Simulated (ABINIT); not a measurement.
Wanted: the native input for an ABINIT 10.8.3 (patched build) run.

```yaml
Task: band structure
Functional: PBE
Potentials_or_basis: JTH PAW PBE v2.0
Cutoff: 544 eV
k_mesh: 8 × 8 × 3
Occupations: fermi-dirac, width 0.05 eV
Spin: no spin polarisation
Fine-grid_cutoff: 1088.46 eV
```

HgS:

```xyz
6
Lattice="4.1450 0.0000 0.0000 -2.0725 3.5897 0.0000 0.0000 0.0000 9.4960" Properties=species:S:1:pos:R:3 pbc="T T T"
Hg    0.5807    1.0058    0.0000
Hg   -1.4918    2.5838    3.1653
Hg    2.9836    0.0000    6.3307
S     1.0593    1.8347    4.7480
S    -1.0132    1.7550    7.9133
S     2.0265    0.0000    1.5827
```

Measurements of this composition are mostly on another form, of space group No. 152.

One way to write it, as run:

run.abi

```
# Datasets: ground state, then fixed potential
ndtset 2

# Pseudopotentials
pp_dirpath "./"
pseudos "Hg.GGA_PBE-JTH.xml, S.GGA_PBE-JTH.xml"

# Structure
acell 4.145 4.145 9.496 Angstrom
rprim
     1.0000000000     0.0000000000     0.0000000000
    -0.5000000000     0.8660254038     0.0000000000
     0.0000000000     0.0000000000     1.0000000000
ntypat 2
znucl 80 16
natom 6
typat 1 1 1 2 2 2
xcart
     0.5807145000     1.0058270187     0.0000000000
    -1.4917855000     2.5838482800     3.1653333330
     2.9835710000     0.0000000000     6.3306666670
     1.0592547500     1.8346830452     4.7480000000
    -1.0132452500     1.7549922535     7.9133333330
     2.0264905000     0.0000000000     1.5826666670 Angstrom

# Plane-wave basis
ecut 20.0
pawecutdg 40.0
pawxcdev 0

# Exchange and correlation
ixc 11

# Bands and occupations
occopt 3
tsmear 0.05 eV

# SCF cycle
nstep 100

# Output
iomode 3
prtwf 0
prteig 0
prtebands 0
prtden1 1

# Dataset 1
kptopt1 1
ngkpt1 8 8 3
nshiftk1 1
shiftk1 0.0 0.0 0.0
nband1 33
tolvrs1 1.0e-9

# Dataset 2: bands along G-M-K-G-A-L-H-A
iscf2 -2
getden2 1
nband2 39
nbdbuf2 4
tolwfr2 1.0e-11
kptopt2 -7
ndivsm2 5
prteig2 1
kptbounds2
     0.0000000000     0.0000000000     0.0000000000
     0.5000000000     0.0000000000     0.0000000000
     0.3333333333     0.3333333333     0.0000000000
     0.0000000000     0.0000000000     0.0000000000
     0.0000000000     0.0000000000     0.5000000000
     0.5000000000     0.0000000000     0.5000000000
     0.3333333333     0.3333333333     0.5000000000
     0.0000000000     0.0000000000     0.5000000000
```

Potentials or basis: JTH PAW PBE v2.0.

Run with:

```console
$ abinit run.abi > log 2>&1
```

Results of the run:

The pressure is 4.5 GPa, the largest force is 0.426 eV/Å and the band gap on the k mesh is 1.41 eV, indirect (least direct gap 1.44 eV). The band gap along the path is 1.41 eV, indirect (least direct gap 1.44 eV). The valence electrons inside the program's atomic spheres are Hg 9.98; S 3.55.

Caveat: spin-orbit coupling is left out, which moves the levels of the heavy elements.

Wall time 4.9 min on 1 thread of AMD EPYC 9R45 96-Core Processor (Zen 5) (shared host), peak memory 0.35 GiB.
